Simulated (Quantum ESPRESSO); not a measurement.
Wanted: the native input for a Quantum ESPRESSO 7.5 run.

- Task: band structure
- Functional: LDA
- Potentials or basis: GBRV 1.5 LDA
- Cutoff: 612 eV
- Density cutoff: 4898 eV
- k mesh: 8 × 8 × 4
- Occupations: fermi-dirac, width 0.05 eV
- Spin: collinear spin, ferromagnetic start
- Starting moments: [0.0, 0.0, 3.0] μB
- Form of the LDA correlation: PZ81
- Mixing beta: 0.3
- Most SCF iterations: 120
- SCF threshold: 6e-10 Ry

Crystal: CrBr2.

```
Br Cr
1.0
     3.74467   -1.83106    0.00000
     3.74467    1.83106    0.00000
    -0.72685    0.00000    6.46595
Br Cr
2 1
Direct
  0.35423 0.35423 0.76677
  0.64577 0.64577 0.23323
  0.00000 0.00000 0.00000
```

The cell is a database's computed one.

One way to write it, as run:

pw.in

```
&CONTROL
  calculation = 'scf'
  prefix = 'pwscf'
  outdir = './tmp'
  pseudo_dir = './pseudo'
  tprnfor = .true.
  tstress = .true.
  disk_io = 'low'
/
&SYSTEM
  ibrav = 0
  celldm(1) = 8
  nat = 3
  ntyp = 2
  ecutwfc = 45
  ecutrho = 360
  nbnd = 24
  occupations = 'smearing'
  smearing = 'fd'
  degauss = 0.00367493
  nspin = 2
  starting_magnetization(1) = 0
  starting_magnetization(2) = 0.2143
/
&ELECTRONS
  conv_thr = 6d-10
  electron_maxstep = 120
  mixing_beta = 0.3
/
ATOMIC_SPECIES
Br    79.9040 br_lda_v1.4.uspp.F.UPF
Cr    51.9961 cr_lda_v1.5.uspp.F.UPF
CELL_PARAMETERS alat
  0.8845498546720  -0.4325240586408   0.0000000000000
  0.8845498546720   0.4325240586408   0.0000000000000
 -0.1716927205632   0.0000000000000   1.5273583845774
ATOMIC_POSITIONS crystal
Br     0.3542260000    0.3542260000    0.7667720000
Br     0.6457740000    0.6457740000    0.2332280000
Cr     0.0000000000    0.0000000000    0.0000000000
K_POINTS automatic
8 8 4 0 0 0
```

bands.in

```
&CONTROL
  calculation = 'bands'
  prefix = 'pwscf'
  outdir = './tmp'
  pseudo_dir = './pseudo'
  disk_io = 'low'
  verbosity = 'high'
/
&SYSTEM
  ibrav = 0
  celldm(1) = 8
  nat = 3
  ntyp = 2
  ecutwfc = 45
  ecutrho = 360
  nbnd = 24
  occupations = 'smearing'
  smearing = 'fd'
  degauss = 0.00367493
  nspin = 2
  starting_magnetization(1) = 0
  starting_magnetization(2) = 0.2143
/
&ELECTRONS
  conv_thr = 1d-08
  electron_maxstep = 120
  mixing_beta = 0.3
  diago_full_acc = .true.
  startingwfc = 'random'
/
ATOMIC_SPECIES
Br    79.9040 br_lda_v1.4.uspp.F.UPF
Cr    51.9961 cr_lda_v1.5.uspp.F.UPF
CELL_PARAMETERS alat
  0.8845498546720  -0.4325240586408   0.0000000000000
  0.8845498546720   0.4325240586408   0.0000000000000
 -0.1716927205632   0.0000000000000   1.5273583845774
ATOMIC_POSITIONS crystal
Br     0.3542260000    0.3542260000    0.7667720000
Br     0.6457740000    0.6457740000    0.2332280000
Cr     0.0000000000    0.0000000000    0.0000000000
K_POINTS crystal
60
 0.0000000000  0.0000000000  0.0000000000 1
 0.0714285714  0.0714285714 -0.1428571429 1
 0.1428571429  0.1428571429 -0.2857142857 1
 0.2142857143  0.2142857143 -0.4285714286 1
 0.2857142857  0.2857142857 -0.5714285714 1
 0.3571428571  0.3571428571 -0.7142857143 1
 0.4285714286  0.4285714286 -0.8571428571 1
 0.5000000000  0.5000000000 -1.0000000000 1
 0.4186448738  0.4186448738 -1.1185251898 1
 0.3372897475  0.3372897475 -1.2370503796 1
 0.2559346213  0.2559346213 -1.3555755693 1
 0.3047476970  0.3047476970 -1.1844604555 1
 0.3535607728  0.3535607728 -1.0133453416 1
 0.4023738485  0.4023738485 -0.8422302277 1
 0.4511869243  0.4511869243 -0.6711151139 1
 0.5000000000  0.5000000000 -0.5000000000 1
 0.5493132537  0.4506867463 -0.5000000000 1
 0.5986265074  0.4013734926 -0.5000000000 1
 0.6479397611  0.3520602389 -0.5000000000 1
 0.6972530148  0.3027469852 -0.5000000000 1
 0.3027469852 -0.3027469852  0.5000000000 1
 0.2522891543 -0.2522891543  0.5000000000 1
 0.2018313234 -0.2018313234  0.5000000000 1
 0.1513734926 -0.1513734926  0.5000000000 1
 0.1009156617 -0.1009156617  0.5000000000 1
 0.0504578309 -0.0504578309  0.5000000000 1
 0.0000000000  0.0000000000  0.5000000000 1
 0.0930081723  0.0930081723  0.4819469462 1
 0.1860163447  0.1860163447  0.4638938923 1
 0.2790245170  0.2790245170  0.4458408385 1
 0.3720326894  0.3720326894  0.4277877847 1
 0.4650408617  0.4650408617  0.4097347308 1
 0.5580490341  0.5580490341  0.3916816770 1
 0.6510572064  0.6510572064  0.3736286232 1
 0.7440653787  0.7440653787  0.3555755693 1
 0.5000000000  0.5000000000 -1.0000000000 1
 0.5624212278  0.4375787722 -1.0000000000 1
 0.6248424556  0.3751575444 -1.0000000000 1
 0.3751575444 -0.3751575444  0.0000000000 1
 0.3282628513 -0.3282628513  0.0000000000 1
 0.2813681583 -0.2813681583  0.0000000000 1
 0.2344734652 -0.2344734652  0.0000000000 1
 0.1875787722 -0.1875787722  0.0000000000 1
 0.1406840791 -0.1406840791  0.0000000000 1
 0.0937893861 -0.0937893861  0.0000000000 1
 0.0468946930 -0.0468946930  0.0000000000 1
 0.0000000000  0.0000000000  0.0000000000 1
 0.0833333333  0.0000000000 -0.0833333333 1
 0.1666666667  0.0000000000 -0.1666666667 1
 0.2500000000  0.0000000000 -0.2500000000 1
 0.3333333333  0.0000000000 -0.3333333333 1
 0.4166666667  0.0000000000 -0.4166666667 1
 0.5000000000  0.0000000000 -0.5000000000 1
 0.5000000000  0.0000000000  0.0000000000 1
 0.4166666667  0.0000000000  0.0000000000 1
 0.3333333333  0.0000000000  0.0000000000 1
 0.2500000000  0.0000000000  0.0000000000 1
 0.1666666667  0.0000000000  0.0000000000 1
 0.0833333333  0.0000000000  0.0000000000 1
 0.0000000000  0.0000000000  0.0000000000 1
```

Potentials or basis: GBRV 1.5 LDA.

Launch:

```console
$ OMP_NUM_THREADS=1 mpirun -n 2 pw.x -nk 2 -in pw.in > pw.out
$ OMP_NUM_THREADS=1 mpirun -n 2 pw.x -nk 2 -in bands.in > bands.out
```

It gave:

| Quantity | Value |
| --- | --- |
| Pressure | -4.1 GPa |
| Largest force | 0.556 eV/Å |
| Band gap on the k mesh | 0.26 eV, indirect (least direct gap 0.47 eV) |
| Band gap along the path | 0.30 eV, indirect (least direct gap 0.49 eV) |
| Net moment | 4.00 μB per cell |
| Absolute moment | 4.17 μB per cell |
| Site moments | Br -0.01; Cr +3.49 μB |
| Valence electrons inside the program's atomic spheres | Br 4.83; Cr 12.11 |

Wall time 2.9 min on 2 MPI ranks on Arm Neoverse V2 (shared host), peak memory 0.58 GiB a rank.
